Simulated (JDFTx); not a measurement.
# TlBr: equation of state with LDA

The system is TlBr.

```
Tl Br
1.0
     3.98000    0.00000    0.00000
     0.00000    3.98000    0.00000
     0.00000    0.00000    3.98000
Tl Br
1 1
Cartesian
  0.0000 0.0000 0.0000
  1.9900 1.9900 1.9900
```

```yaml
Program: JDFTx 1.7.0 (patched build)
Task: equation of state
Functional: LDA
Potentials_or_basis: PseudoDojo-SR-LDA-0.4.1-standard with smoothed tails
Cutoff: 844 eV
Density_cutoff: 6748 eV
k_mesh: 7 × 7 × 7
Occupations: fermi-dirac, width 0.05 eV
Spin: no spin polarisation
```

| Item | Value |
| --- | --- |
| Equilibrium volume | 28.26 Å³/atom (rough: see the caveat) |
| Bulk modulus | 34 GPa (rough) |

Energy against volume, from the lowest point:
| volume (Å³/atom) | energy (meV/atom) |
| --- | --- |
| 29.631 | 0.00 |
| 30.262 | 6.59 |
| 30.892 | 15.09 |
| 31.522 | 25.25 |
| 32.153 | 36.84 |
| 32.783 | 49.69 |
| 33.414 | 63.60 |

Caveat: the minimum lies near or beyond the end of the volumes run. Spin-orbit coupling is left out, which matters for the levels of Tl.
